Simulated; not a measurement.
# BiBrO (P4/nmm): settings compared

Aim: see how the results for BiBrO move with the level of theory and the settings. Levels: PBE, LDA, PBEsol. Tasks: band structure.

All numbers are computed with an electronic-structure code; they aren't measurements. Logs are shortened: lines on timing, memory, paths and dates and some standing lists are left out, and cuts for length are marked.

## Step 1: The crystal as given

It takes space group P4/nmm (No. 129, tetragonal). The conventional cell has a = 3.916 Å, b = 3.916 Å, c = 8.077 Å, α = 90.00°, β = 90.00°, γ = 90.00°. Bi (site symmetry 4mm) has 4 O at 2.32 Å as nearest neighbours. Around Br (site symmetry 4mm) lie 4 Bi at 3.18 Å and 4 O at 3.42 Å. O (site symmetry -4m2) is surrounded by 4 Bi at 2.32 Å.

## Step 2: Band structure, PBE, spin-orbit coupling, no magnetisation

input.yaml

```yaml
crystal:
  lattice:
    - [3.916, 0.0, 0.0]
    - [0.0, 3.916, 0.0]
    - [0.0, 0.0, 8.077]
  atoms:
    - { symbol: Bi, position: [0.5, 0.0, 0.846] }
    - { symbol: Bi, position: [0.0, 0.5, 0.154] }
    - { symbol: Br, position: [0.5, 0.0, 0.347] }
    - { symbol: Br, position: [0.0, 0.5, 0.653] }
    - { symbol: O, position: [0.5, 0.5, 0.0] }
    - { symbol: O, position: [0.0, 0.0, 0.0] }
hamiltonian:
  xc: pbe
  pseudopotentials: { kind: paw_fr }
magnetization:
  noncollinear: true
  spin_orbit: true
kpoints:
  mp_grid: { grid: [5, 5, 3] }
  band_path:
    path:
      - [[0.0, 0.0, 0.0], [0.0, 0.5, 0.0], [0.5, 0.5, 0.0], [0.0, 0.0, 0.0], [0.0, 0.0, 0.5], [0.0, 0.5, 0.5], [0.5, 0.5, 0.5], [0.0, 0.0, 0.5]]
      - [[0.0, 0.5, 0.0], [0.0, 0.5, 0.5]]
      - [[0.5, 0.5, 0.0], [0.5, 0.5, 0.5]]
    npoints: 14
scf:
  occupations: { method: fermi_dirac, width: 0.05 }
  n_extra_bands: 15
output:
  forces: true
  stress: true
  eigenvalues: true
  fatbands: true
  write_density: true
  write_potential: true
  elf: true
  volumetric_format: npy
```

Potentials or basis: built-in PAW.

Launch:

```sh
dft run input.yaml --threads 2 --pin off --max-ram 5632MiB --backend cpu --events-out ev --progress --plain --runs-dir out
```

The program printed:

```text
Warning: RAYON_NUM_THREADS=2 ignored (pool sized by the plan → 2); use --threads N
scf.n_extra_bands = 15 over 56 filled bands (N_el = 56.0): the run solves 71 bands
Engine: dft, aarch64-unknown-linux-gnu
Pseudopotentials: kind: paw_fr
Pseudopotential: Bi, paw_fr, valence charge 15, recommended cutoff 420 eV (normal), Bi.paw#standard-fr
Pseudopotential: Br, paw_fr, valence charge 7, recommended cutoff 420 eV (normal), Br.paw#standard-fr
Pseudopotential: O, paw_fr, valence charge 6, recommended cutoff 420 eV (normal), O.paw#standard-fr
Functional definition: PBE
  parameter kappa = 0.804
  parameter beta = 0.06672455060314922
  exchange = pbe_x(kappa = kappa, mu = beta*pi^2/3)
  correlation = pbe_c(beta = beta)
non-collinear run that drives no moment, with spin-orbit: no starting moment large enough to seed its density (crystal.atoms[].spin), no starting occupations that ask for one, no magnetisation constraint and no magnetic field, so the semilocal B_xc is pinned to zero
Crystal: 6 atoms, lattice volume = 123.861 Å³
Basis set: ecut = 420 eV, 2419 PW (Γ), exchange–correlation on 54×54×108 points (8 copies of the dense FFT grid, shifted against one another)
Bands: 71, of which v1, the nominal top of the filled ones, is band 56 counted from 1 (55 counted from 0)
Symmetry: 16 space group operations + 16 with time reversal
Magnetic group: BNS 129.412 (UNI 1072), of the structure as read, at distance tolerance 5.0e-5 Å
k-points: 12 of 75
Projection manifold: j_resolved (fully-relativistic pseudo-atomic orbitals)
Non-local potential: Bi, projectors of the file, l = 0: 2, l = 1: 4, l = 2: 4, l = 3: 4
Non-local potential: Br, projectors of the file, l = 0: 2, l = 1: 4, l = 2: 4
[... 28 lines left out ...]
  site 3: m = (+0.0000, +0.0000, +0.0000) μB, |m| = 0.0000 μB  (R = 1.31 Å)
  site 4: m = (+0.0000, +0.0000, +0.0000) μB, |m| = 0.0000 μB  (R = 0.96 Å)
  site 5: m = (+0.0000, +0.0000, +0.0000) μB, |m| = 0.0000 μB  (R = 0.96 Å)
Free energy (F): -31579.575494 eV
Harris-Foulkes:  -31579.575494 eV  (|F-HF|=3.17e-9)
Internal energy: -31579.575494 eV  (E = F + TS)
E sigma→0 (E₀):  -31579.575494 eV
Fermi energy:    8.603265 eV
--- Per-component energies (eV) ---
  E_band       = -221.301477
  E_kinetic    = 1222.809612
  E_local      = -5443.735001  (includes V_loc(G=0)·N_el)
  E_nonlocal   = 1366.730213
  E_hartree    = 1994.655832
  E_xc         = -982.882800
  E_vxc        = -688.004447  (∫ρ·V_xc dr)
  E_paw        = -26220.727500  (= ΣΔE_a)
  E_vpaw       = -668.415985  (= ΣTr[D̂ρ^β])
  E_aug_tail   = 0.004150  (compensation charges beyond the density's cutoff)
  E_ewald      = -3516.430001
  E_smearing   = -0.000000  (= −TS)
  E_closure    = 0.000000  (closes the sum)
  Σ components = -31579.575494   (vs F -31579.575494, Δ=0.00e0)
--- Forces (eV/Å), atoms counted from 1 ---
  atom   1  Bi    -0.00000000     0.00000000    -0.53220836
  atom   2  Bi     0.00000000     0.00000000     0.53220836
  atom   3  Br     0.00000000     0.00000000    -0.01085919
  atom   4  Br    -0.00000000     0.00000000     0.01085919
  atom   5  O     -0.00000000     0.00000000     0.00000000
  atom   6  O      0.00000000     0.00000000    -0.00000000
  max |Σ_I F_I| component: 1.56e-17 eV/Å
--- Stress (GPa, compression-positive) ---
        4.363655       0.000000      -0.000000
        0.000000       4.363655      -0.000000
       -0.000000      -0.000000       4.296313
  P = ⅓ Tr σ = 4.3412 GPa (43.412 kbar)
--- Band table (eV; the first three rows and the last of 12) ---
  k-point 0: bands = ["-16.0284", "-16.0284", "-16.0000", "-16.0000", "-15.9886", "-15.9886", "-15.9765", "-15.9765", "-13.2020", "-13.2020", "-13.0482", "-13.0482", "-13.0184", "-13.0184", "-13.0064", "-13.0064", "-13.0021", "-13.0021", "-12.9567", "-12.9567", "-11.1550", "-11.1550", "-8.6396", "-8.6396", "-6.0915", "-6.0915", "-5.8590", "-5.8590", "-1.8568", "-1.8568", "0.4263", "0.4263", "2.5081", "2.5081", "2.9662", "2.9662", "5.3616", "5.3616", "5.5597", "5.5597", "5.8039", "5.8039", "5.8340", "5.8340", "6.3593", "6.3593", "6.4130", "6.4130", "6.5642", "6.5642", "6.6772", "6.6772", "6.9777", "6.9777", "7.0476", "7.0476", "9.6579", "9.6579", "10.1401", "10.1401", "12.3358", "12.3358", "13.3186", "13.3186", "13.5055", "13.5055", "14.5207", "14.5207", "14.9148", "14.9148", "15.7559"]
  k-point 1: bands = ["-16.0284", "-16.0284", "-16.0000", "-16.0000", "-15.9886", "-15.9886", "-15.9765", "-15.9765", "-13.2020", "-13.2020", "-13.0482", "-13.0482", "-13.0184", "-13.0184", "-13.0064", "-13.0064", "-13.0021", "-13.0021", "-12.9567", "-12.9567", "-11.1541", "-11.1541", "-8.6396", "-8.6396", "-6.2153", "-6.2153", "-5.7192", "-5.7192", "-1.8649", "-1.8649", "0.3901", "0.3901", "2.5155", "2.5155", "2.9728", "2.9728", "5.2976", "5.2976", "5.5589", "5.5589", "5.6754", "5.6754", "5.8138", "5.8138", "6.2236", "6.2236", "6.4937", "6.4937", "6.5875", "6.5875", "6.7543", "6.7543", "7.2100", "7.2100", "7.3926", "7.3926", "9.4962", "9.4962", "9.7798", "9.7798", "12.0482", "12.0482", "13.1810", "13.1810", "13.5093", "13.5093", "14.7274", "14.7274", "14.9890", "14.9890", "15.5781"]
  k-point 2: bands = ["-16.0286", "-16.0286", "-15.9965", "-15.9965", "-15.9870", "-15.9870", "-15.9812", "-15.9812", "-13.2042", "-13.2042", "-13.0479", "-13.0479", "-13.0347", "-13.0347", "-13.0095", "-13.0095", "-12.9944", "-12.9944", "-12.9763", "-12.9763", "-10.8720", "-10.8720", "-8.8156", "-8.8156", "-5.9652", "-5.9652", "-5.7515", "-5.7515", "-2.0193", "-2.0193", "-0.0898", "-0.0898", "2.6646", "2.6646", "3.1268", "3.1268", "4.6193", "4.6193", "5.2049", "5.2049", "5.3743", "5.3743", "5.5079", "5.5079", "5.7974", "5.7974", "6.6349", "6.6349", "6.7620", "6.7620", "6.9943", "6.9943", "7.2613", "7.2613", "7.3941", "7.3941", "10.3761", "10.3761", "10.6748", "10.6748", "12.2931", "12.2931", "12.8549", "12.8549", "13.0410", "13.0410", "14.1796", "14.1796", "15.8654", "15.8654", "15.9732"]
  k-point 11: bands = ["-16.0346", "-16.0346", "-16.0211", "-16.0211", "-15.9716", "-15.9716", "-15.9644", "-15.9644", "-13.2158", "-13.2158", "-13.1715", "-13.1715", "-13.0024", "-13.0024", "-12.9881", "-12.9881", "-12.9672", "-12.9672", "-12.9639", "-12.9639", "-9.6310", "-9.6310", "-9.3578", "-9.3578", "-5.4935", "-5.4935", "-5.4413", "-5.4413", "-2.3805", "-2.3805", "-2.0958", "-2.0958", "2.5731", "2.5731", "3.0615", "3.0615", "3.9487", "3.9487", "4.7912", "4.7912", "4.9926", "4.9926", "5.5298", "5.5298", "5.7759", "5.7759", "5.9387", "5.9387", "6.3003", "6.3003", "6.4240", "6.4240", "6.7272", "6.7272", "6.8218", "6.8218", "10.5538", "10.5538", "11.2772", "11.2772", "12.6307", "12.6307", "13.0385", "13.0385", "13.6814", "13.6814", "14.0351", "14.0351", "16.7988", "16.7988", "17.3891"]
```

rho_z.tsv:

```text
# z_ang	rho[e/angstrom^3]	m_x[e/angstrom^3]	m_y[e/angstrom^3]	m_z[e/angstrom^3]	m_norm[e/angstrom^3]
# format = dft-planar-average/11
# lattice	3.916000000	0.000000000	0.000000000
# lattice	0.000000000	3.916000000	0.000000000
# lattice	0.000000000	0.000000000	8.077000000
# sites	6
# site	83	1.958000000	0.000000000	6.833142000
# site	83	0.000000000	1.958000000	1.243858000
# site	35	1.958000000	0.000000000	2.802719000
# site	35	0.000000000	1.958000000	5.274281000
# site	8	1.958000000	1.958000000	0.000000000
# site	8	0.000000000	0.000000000	0.000000000
0.000000	9.697493e-1	0.000000e0	0.000000e0	0.000000e0	0.000000e0
0.149574	9.113728e-1	0.000000e0	0.000000e0	0.000000e0	0.000000e0
0.299148	7.614197e-1	0.000000e0	0.000000e0	0.000000e0	0.000000e0
0.448722	6.043089e-1	0.000000e0	0.000000e0	0.000000e0	0.000000e0
0.598296	5.378975e-1	0.000000e0	0.000000e0	0.000000e0	0.000000e0
0.747870	5.724995e-1	0.000000e0	0.000000e0	0.000000e0	0.000000e0
[... 46 lines left out ...]
7.777852	7.614197e-1	0.000000e0	0.000000e0	0.000000e0	0.000000e0
7.927426	9.113728e-1	0.000000e0	0.000000e0	0.000000e0	0.000000e0
```

Wall time 3.9 min (2 threads of Arm Neoverse V1, shared host); peak memory 1.3 GiB.

What came out:

| Item | Value |
| --- | --- |
| Free energy | -31579.5755 eV |
| Pressure | 4.3 GPa |
| Largest force | 0.532 eV/Å |
| Band gap on the k mesh | 1.87 eV, indirect (least direct gap 2.10 eV) |
| Band gap along the path | 1.84 eV, indirect (least direct gap 1.99 eV) |

Forces on the atoms (eV/Å):
```
Bi   0.000  0.000 -0.532
Bi   0.000  0.000  0.532
Br   0.000  0.000 -0.011
Br   0.000  0.000  0.011
O    0.000  0.000  0.000
O    0.000  0.000  0.000
```

Levels at the corners of the path, in eV from the valence-band top:
| point | band 54 | band 55 | band 56 | band 57 | band 58 | band 59 |
| --- | --- | --- | --- | --- | --- | --- |
| Γ | -0.67 | -0.60 | -0.60 | 2.01 | 2.01 | 2.49 |
| X | -0.16 | -0.16 | -0.16 | 3.40 | 3.40 | 3.40 |
| M | -0.84 | -0.84 | -0.84 | 2.93 | 2.93 | 2.93 |
| Γ | -0.67 | -0.60 | -0.60 | 2.01 | 2.01 | 2.49 |
| Z | -0.38 | -0.14 | -0.14 | 1.85 | 1.85 | 1.94 |
| R | -0.13 | -0.13 | -0.13 | 3.33 | 3.33 | 3.33 |
| A | -1.16 | -1.16 | -1.16 | 3.44 | 3.44 | 3.44 |
| Z | -0.38 | -0.14 | -0.14 | 1.85 | 1.85 | 1.94 |
| X | -0.16 | -0.16 | -0.16 | 3.40 | 3.40 | 3.40 |
| R | -0.13 | -0.13 | -0.13 | 3.33 | 3.33 | 3.33 |
| M | -0.84 | -0.84 | -0.84 | 2.93 | 2.93 | 2.93 |
| A | -1.16 | -1.16 | -1.16 | 3.44 | 3.44 | 3.44 |

## Step 3: Band structure, LDA

Changes to input.yaml since step 2:

```diff
@@ -13,9 +13,6 @@
 hamiltonian:
-  xc: pbe
-  pseudopotentials: { kind: paw_fr }
-magnetization:
-  noncollinear: true
-  spin_orbit: true
+  xc: lda
+  pseudopotentials: { kind: paw }
 kpoints:
-  mp_grid: { grid: [5, 5, 3] }
+  mp_grid: { grid: [7, 7, 4] }
   band_path:
@@ -33,6 +30,2 @@
   eigenvalues: true
-  fatbands: true
-  write_density: true
-  write_potential: true
-  elf: true
-  volumetric_format: npy
+  fatbands: false
```

Potentials or basis: built-in PAW.

Launch:

```sh
dft run input.yaml --threads 2 --pin off --max-ram 5632MiB --backend cpu --events-out ev --progress --plain --runs-dir out
```

It took 15 s on 2 threads of Arm Neoverse V1, shared host; peak memory 0.55 GiB.

The run converged. Its results:

| Quantity | Value |
| --- | --- |
| Free energy | -30671.8996 eV |
| Pressure | -2.6 GPa |
| Largest force | 0.192 eV/Å |
| Band gap on the k mesh | 2.05 eV, indirect (least direct gap 2.21 eV) |
| Band gap along the path | 2.04 eV, indirect (least direct gap 2.21 eV) |

Forces on the atoms (eV/Å):
```
Bi   0.000  0.000  0.056
Bi   0.000  0.000 -0.056
Br   0.000  0.000 -0.192
Br   0.000  0.000  0.192
O    0.000  0.000  0.000
O    0.000  0.000  0.000
```

Stress tensor (GPa, compression positive):
```
-2.78  0.00  0.00
 0.00 -2.78  0.00
 0.00  0.00 -2.13
```

Levels at the corners of the path, in eV from the valence-band top:
```
point  band 24  band 25  band 26  band 27  band 28  band 29  band 30  band 31  band 32  band 33
    Γ    -1.06    -1.06    -0.79    -0.79    -0.72     2.23     3.14     4.82     4.82     6.50
    X    -1.09    -0.55    -0.55    -0.16    -0.16     4.22     4.22     4.76     4.76     5.28
    M    -1.14    -1.06    -1.06    -0.80    -0.80     3.23     3.23     4.98     4.98     6.22
    Γ    -1.06    -1.06    -0.79    -0.79    -0.72     2.23     3.14     4.82     4.82     6.50
    Z    -1.27    -0.99    -0.48    -0.48    -0.17     2.04     2.33     4.64     4.64     6.57
    R    -0.92    -0.56    -0.56    -0.12    -0.12     4.04     4.04     4.81     4.81     5.14
    A    -1.95    -1.15    -1.15    -1.06    -1.06     3.93     3.93     5.20     5.20     5.60
    Z    -1.27    -0.99    -0.48    -0.48    -0.17     2.04     2.33     4.64     4.64     6.57
    X    -1.09    -0.55    -0.55    -0.16    -0.16     4.22     4.22     4.76     4.76     5.28
    R    -0.92    -0.56    -0.56    -0.12    -0.12     4.04     4.04     4.81     4.81     5.14
    M    -1.14    -1.06    -1.06    -0.80    -0.80     3.23     3.23     4.98     4.98     6.22
    A    -1.95    -1.15    -1.15    -1.06    -1.06     3.93     3.93     5.20     5.20     5.60
```

Caveat: the pressure holds a Pulay correction of +0.3 GPa for the finite cutoff; spin-orbit coupling is left out, which as a rule narrows the gap of such compounds by several tenths of an eV; the PAW data sets come from PBE, with cores solved anew for the run's functional, which leaves a small shift of forces and pressure.

## Step 4: Band structure, LDA, spin-orbit coupling, no magnetisation

Changes to input.yaml since step 3:

```diff
@@ -14,5 +14,8 @@
   xc: lda
-  pseudopotentials: { kind: paw }
+  pseudopotentials: { kind: paw_fr }
+magnetization:
+  noncollinear: true
+  spin_orbit: true
 kpoints:
-  mp_grid: { grid: [7, 7, 4] }
+  mp_grid: { grid: [5, 5, 3] }
   band_path:
@@ -30,2 +33,2 @@
   eigenvalues: true
-  fatbands: false
+  fatbands: true
```

Launch:

```sh
dft run input.yaml --threads 2 --pin off --max-ram 5632MiB --backend cpu --events-out ev --progress --plain --runs-dir out
```

Wall time 3.8 min (2 threads of Arm Neoverse V1, shared host); peak memory 1.3 GiB.

It converged, with:

```yaml
Free_energy: -30751.5281 eV
Pressure: -2.2 GPa
Largest_force: 0.188 eV/Å
Band_gap_on_the_k_mesh: 1.73 eV, indirect (least direct gap 1.95 eV)
Band_gap_along_the_path: 1.70 eV, indirect (least direct gap 1.83 eV)
```

Forces on the atoms (eV/Å):
```
Bi   0.000  0.000 -0.069
Bi   0.000  0.000  0.069
Br   0.000  0.000 -0.188
Br   0.000  0.000  0.188
O    0.000  0.000  0.000
O    0.000  0.000  0.000
```

Stress tensor (GPa, compression positive):
```
-2.40  0.00  0.00
 0.00 -2.40  0.00
 0.00  0.00 -1.70
```

Levels at the corners of the path, in eV from the valence-band top:
```tsv
point	band 52	band 53	band 54	band 55	band 56	band 57	band 58	band 59	band 60	band 61
Γ	-0.94	-0.64	-0.64	-0.60	-0.60	1.89	1.89	2.36	2.36	4.55
X	-0.60	-0.16	-0.16	-0.16	-0.16	3.28	3.28	3.28	3.28	4.91
M	-1.19	-0.81	-0.81	-0.81	-0.81	2.82	2.82	2.82	2.82	4.91
Γ	-0.94	-0.64	-0.64	-0.60	-0.60	1.89	1.89	2.36	2.36	4.55
Z	-0.82	-0.34	-0.34	-0.11	-0.11	1.73	1.73	1.76	1.76	4.15
R	-0.59	-0.12	-0.12	-0.12	-0.12	3.21	3.21	3.21	3.21	4.82
A	-1.19	-1.16	-1.16	-1.16	-1.16	3.35	3.35	3.35	3.35	5.18
Z	-0.82	-0.34	-0.34	-0.11	-0.11	1.73	1.73	1.76	1.76	4.15
X	-0.60	-0.16	-0.16	-0.16	-0.16	3.28	3.28	3.28	3.28	4.91
R	-0.59	-0.12	-0.12	-0.12	-0.12	3.21	3.21	3.21	3.21	4.82
M	-1.19	-0.81	-0.81	-0.81	-0.81	2.82	2.82	2.82	2.82	4.91
A	-1.19	-1.16	-1.16	-1.16	-1.16	3.35	3.35	3.35	3.35	5.18
```

Caveat: the pressure holds a Pulay correction of +0.3 GPa for the finite cutoff; the PAW data sets come from PBE, with cores solved anew for the run's functional, which leaves a small shift of forces and pressure.

## Step 5: Band structure, PBEsol

Changes to input.yaml since step 4:

```diff
@@ -13,9 +13,6 @@
 hamiltonian:
-  xc: lda
-  pseudopotentials: { kind: paw_fr }
-magnetization:
-  noncollinear: true
-  spin_orbit: true
+  xc: pbesol
+  pseudopotentials: { kind: paw }
 kpoints:
-  mp_grid: { grid: [5, 5, 3] }
+  mp_grid: { grid: [7, 7, 4] }
   band_path:
@@ -33,2 +30,2 @@
   eigenvalues: true
-  fatbands: true
+  fatbands: false
```

Launch:

```sh
dft run input.yaml --threads 2 --pin off --max-ram 5632MiB --backend cpu --events-out ev --progress --plain --runs-dir out
```

Wall time 15 s (2 threads of Arm Neoverse V1, shared host); peak memory 0.56 GiB.

The run converged. Its results:

- Free energy: -31080.5797 eV
- Pressure: 0.0 GPa
- Largest force: 0.158 eV/Å
- Band gap on the k mesh: 2.08 eV, indirect (least direct gap 2.27 eV)
- Band gap along the path: 2.07 eV, indirect (least direct gap 2.27 eV)

Forces in eV/Å, atoms in the order of the input:
```
Bi   0.000  0.000 -0.158
Bi   0.000  0.000  0.158
Br   0.000  0.000 -0.136
Br   0.000  0.000  0.136
O    0.000  0.000  0.000
O    0.000  0.000  0.000
```

Stress tensor (GPa, compression positive):
```
-0.11  0.00  0.00
 0.00 -0.11  0.00
 0.00  0.00  0.21
```

Levels at the corners of the path, in eV from the valence-band top:
| point | band 25 | band 26 | band 27 | band 28 | band 29 | band 30 | band 31 | band 32 |
| --- | --- | --- | --- | --- | --- | --- | --- | --- |
| Γ | -1.09 | -0.82 | -0.82 | -0.74 | 2.27 | 3.21 | 4.88 | 4.88 |
| X | -0.59 | -0.59 | -0.16 | -0.16 | 4.26 | 4.26 | 4.82 | 4.82 |
| M | -1.06 | -1.06 | -0.82 | -0.82 | 3.26 | 3.26 | 5.05 | 5.05 |
| Γ | -1.09 | -0.82 | -0.82 | -0.74 | 2.27 | 3.21 | 4.88 | 4.88 |
| Z | -0.97 | -0.51 | -0.51 | -0.20 | 2.07 | 2.41 | 4.71 | 4.71 |
| R | -0.60 | -0.60 | -0.13 | -0.13 | 4.08 | 4.08 | 4.87 | 4.87 |
| A | -1.18 | -1.18 | -1.05 | -1.05 | 3.95 | 3.95 | 5.27 | 5.27 |
| Z | -0.97 | -0.51 | -0.51 | -0.20 | 2.07 | 2.41 | 4.71 | 4.71 |
| X | -0.59 | -0.59 | -0.16 | -0.16 | 4.26 | 4.26 | 4.82 | 4.82 |
| R | -0.60 | -0.60 | -0.13 | -0.13 | 4.08 | 4.08 | 4.87 | 4.87 |
| M | -1.06 | -1.06 | -0.82 | -0.82 | 3.26 | 3.26 | 5.05 | 5.05 |
| A | -1.18 | -1.18 | -1.05 | -1.05 | 3.95 | 3.95 | 5.27 | 5.27 |

Caveat: spin-orbit coupling is left out, which as a rule narrows the gap of such compounds by several tenths of an eV; the PAW data sets come from PBE, with cores solved anew for the run's functional, which leaves a small shift of forces and pressure.

## Step 6: Overview

| level | spin | k mesh | gap on the mesh (eV) | pressure (GPa) | largest force (eV/Å) |
| --- | --- | --- | --- | --- | --- |
| PBE | SOC, no magnetisation | 5 × 5 × 3 | 1.87 | 4.3 | 0.53 |
| LDA | off | 7 × 7 × 4 | 2.05 | -2.6 | 0.19 |
| LDA | SOC, no magnetisation | 5 × 5 × 3 | 1.73 | -2.2 | 0.19 |
| PBEsol | off | 7 × 7 × 4 | 2.08 | 0.0 | 0.16 |

Alike in all rows: task band structure; potentials or basis built-in PAW; cell as given; cutoff (eV) 420; smearing fermi-dirac 0.05 eV.

The pressure there spans -2.6 GPa (LDA) to 4.3 GPa (PBE); a positive pressure means that this level wants a larger cell, a negative one a smaller.

Caveats: the PAW data sets come from PBE, with cores solved anew for the run's functional, which leaves a small shift of forces and pressure (some runs); spin-orbit coupling is left out, which as a rule narrows the gap of such compounds by several tenths of an eV (some runs).

Total energies depend on the potentials used, so only differences within one code and one set of settings carry meaning.
